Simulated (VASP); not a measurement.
BW2:

```
W B
1.0
    -2.78400    2.78400    2.37200
     2.78400   -2.78400    2.37200
     2.78400    2.78400   -2.37200
W B
4 2
Direct
  0.83080 0.66920 0.50000
  0.33080 0.83080 0.16160
  0.16920 0.33080 0.50000
  0.66920 0.16920 0.83840
  0.75000 0.75000 0.00000
  0.25000 0.25000 0.00000
```

Program: VASP 6.6.1. Alike in all runs: task band structure; no spin polarisation; cell as given; k mesh 5 × 5 × 5; cutoff (eV) 520; smearing fermi-dirac 0.05 eV.

Question: Order these runs on this cell by their pressure, lowest first.
A. level r2SCAN; potentials or basis VASP PAW PBE potentials, release 64 (W_sv, B); further INCAR settings ALGO = Normal; EDIFF = 1e-06
B. level PW91; potentials or basis VASP PAW PBE potentials, release 64 (W_sv, B); further INCAR settings ALGO = Fast; EDIFF = 1e-06
C. level BLYP; potentials or basis VASP PAW PBE potentials, release 64 (W_sv, B); further INCAR settings ALGO = Fast; EDIFF = 1e-06
D. level LDA; potentials or basis VASP PAW LDA potentials, release 64 (W_sv, B); further INCAR settings ALGO = Fast; EDIFF = 1e-06
E. level AM05; potentials or basis VASP PAW PBE potentials, release 64 (W_sv, B); further INCAR settings ALGO = Fast; EDIFF = 1e-06

Answer: D (-7.4 GPa), E (-4.6 GPa), A (1.3 GPa), B (7.2 GPa), C (17.3 GPa).

Caveats: the PAW data sets were made with another functional, which shifts forces and pressure a little (some runs).

Runs at the PBE level aren't shown here.

Wall-clock times with 6 atoms in the input: AM05 band structure, 3.4 min; LDA band structure, 3.5 min; BLYP band structure, 3.5 min; PW91 band structure, 6.4 min; r2SCAN band structure, 16 min. They ran on one MPI rank of Intel Xeon Platinum 8488C (Sapphire Rapids). Launch command: `mpirun -np 1 vasp_std > vasp.out`. The times give a sense of scale, and aren't a controlled comparison. The hosts were shared with other jobs.
